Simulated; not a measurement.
Compressing HfOs

Theory: DFT PBEsol, scalar-relativistic, plane waves, PAW. Run with 420 eV cutoff, 14×14×14 k-mesh, Gaussian smearing of 0.10 eV, no spin polarisation.

The relaxed crystal:

```
Hf Os
1.0
     3.22415    0.00000    0.00000
     0.00000    3.22415    0.00000
     0.00000    0.00000    3.22415
Hf Os
1 1
Cartesian
  0.0000 0.0000 0.0000
  1.6121 1.6121 1.6121
```

Cell and atoms are relaxed at each pressure within the symmetry of the start, at zero temperature, so transitions that lower the symmetry aren't seen. The k-mesh given is that at zero pressure and may differ at others. a, b and c are the lengths of the cell vectors above.

Spin–orbit coupling is left out, which can shift energies with elements as heavy as these.

| P (GPa) | V (Å³/atom) | V/V0 | a (Å) | b (Å) | c (Å) |
| --- | --- | --- | --- | --- | --- |
| -1 | 16.83 | 1.004 | 3.229 | 3.229 | 3.229 |
| 0 | 16.76 | 1.000 | 3.224 | 3.224 | 3.224 |
| 1 | 16.69 | 0.996 | 3.220 | 3.220 | 3.220 |
| 4 | 16.49 | 0.984 | 3.207 | 3.207 | 3.207 |
| 12 | 16.01 | 0.956 | 3.176 | 3.176 | 3.176 |
| 25 | 15.36 | 0.917 | 3.132 | 3.132 | 3.132 |
| 50 | 14.40 | 0.859 | 3.065 | 3.065 | 3.065 |
| 90 | 13.28 | 0.793 | 2.984 | 2.984 | 2.984 |

What bulk modulus and pressure derivative fit these points?

A third-order Birch–Murnaghan fit gives B0 = 241 GPa and B0' = 4.1.

Cost: 8 of the runs behind this (inputs of 2 atoms) took 10 to 36 s of wall time each (median 20 s), on one thread of Arm Neoverse V1 or Arm Neoverse V2. For example: PBEsol cell relaxation, 36 s. Launch command of the longest: `dft run input.yaml --threads 1 --pin off --max-ram 3072MiB --backend cpu --events-out ev --progress --plain --runs-dir out`. The hosts were shared, and the program was a development build.
